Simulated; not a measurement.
## SrTe: distorted cells

All numbers below come from DFT PBEsol, scalar-relativistic, plane waves, PAW.

Settings: cutoff 420 eV, Γ-centred mesh 10×10×10 on the computed 2-atom cell, Gaussian smearing of 0.05 eV; no spin polarisation.

Reference cell:

```xyz
2
Lattice="4.0879 0.0000 0.0000 0.0000 4.0879 0.0000 0.0000 0.0000 4.0879" Properties=species:S:1:pos:R:3 pbc="T T T"
Sr    0.0000    0.0000    0.0000
Te    2.0440    2.0440    2.0440
```

Each variant moves atoms of this cell by the vectors given, if any (Å), and then applies a symmetric strain (tensor components, Cartesian axes). The reference cell isn't relaxed at this level. Energies are per atom at zero smearing, counted from the lowest variant. Pressure is positive in compression.

1. no strain; moves: Sr1 (0.026, -0.048, 0.072)
2. strain (xx yy zz yz xz xy, %) 4.52 4.52 4.52 0.00 0.00 0.00
3. strain (xx yy zz yz xz xy, %) 4.55 4.55 4.55 -4.00 -4.00 -4.00
4. strain (xx yy zz yz xz xy, %) 1.08 1.08 1.08 0.00 0.00 0.00
5. strain (xx yy zz yz xz xy, %) 4.38 4.38 4.38 0.00 0.00 0.00

```
result  ΔE (meV/atom) P (GPa) largest force (eV/Å) gap on mesh (eV)
     A          108.4    -4.96                  0.00              0.59
     B           15.1    -2.84                  0.00              0.45
     C          103.4    -4.89                  0.00              0.58
     D          102.1    -4.45                  0.00              0.69
     E            0.0    -1.85                  0.07              0.42
```

Problem. Which variant gave which result?

Solution. A is 2, B is 4, C is 5, D is 3, E is 1.

Spin-orbit coupling is left out, which matters for the bands of heavy elements.

This CsCl-type form isn't the usual stable structure of the compound.

Timing: 5 timed runs behind this (PBEsol single point; inputs of 2 atoms) needed 9.2 s to 2.1 min of wall time each (median 14 s), on one thread (processor not recorded). Launch command: `dft run input.yaml --threads 1 --pin off --max-ram 1331MiB --backend cpu --events-out ev --progress --plain --runs-dir out`. The program was a development build.
